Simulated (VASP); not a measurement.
Li2Se:

```
CELL_PARAMETERS angstrom
0.00000 3.00250 3.00250
3.00250 0.00000 3.00250
3.00250 3.00250 0.00000
ATOMIC_POSITIONS crystal
Se 0.00000 0.00000 0.00000
Li 0.75000 0.75000 0.75000
Li 0.25000 0.25000 0.25000
```

| Property | Result |
| --- | --- |
| Program | VASP 6.6.1 |
| Task | single point |
| Functional | PBE |
| Potentials or basis | VASP PAW PBE potentials, release 64 (Se, Li_sv) |
| Cutoff | 520 eV |
| k mesh | 8 × 8 × 8 |
| Occupations | fermi-dirac, width 0.05 eV |
| Spin | no spin polarisation |

On this cell: largest force zero by symmetry; band gap on the k mesh 2.97 eV, indirect (least direct gap 3.39 eV).

The same run follows on a disturbed copy (atoms moved at random, drawn with an rms of 0.05 Å):

```xyz
3
Lattice="0.0000 3.0025 3.0025 3.0025 0.0000 3.0025 3.0025 3.0025 0.0000" Properties=species:S:1:pos:R:3 pbc="T T T"
Se   -0.0164    0.0039   -0.0349
Li    4.5119    4.5046    4.5244
Li    1.5125    1.5426    1.4858
```

**Question.** What does the disturbed cell give?

**Answer.** The energy moves by +2.0 meV/atom; largest force 0.153 eV/Å; band gap on the k mesh 2.93 eV, indirect (least direct gap 3.35 eV).

Forces on the atoms (eV/Å):
```
Se   0.080  0.060  0.116
Li  -0.037  0.024 -0.114
Li  -0.043 -0.085 -0.002
```

A k mesh can miss the band edges.

Run times: of two timed runs behind this (PBE single point; inputs of 3 atoms), the shorter took 12 s of wall time and the longer 2.4 min, on one MPI rank of Intel Xeon Platinum 8488C (Sapphire Rapids). Launch command: `mpirun -np 1 vasp_std > vasp.out`. The hosts were shared with other jobs.
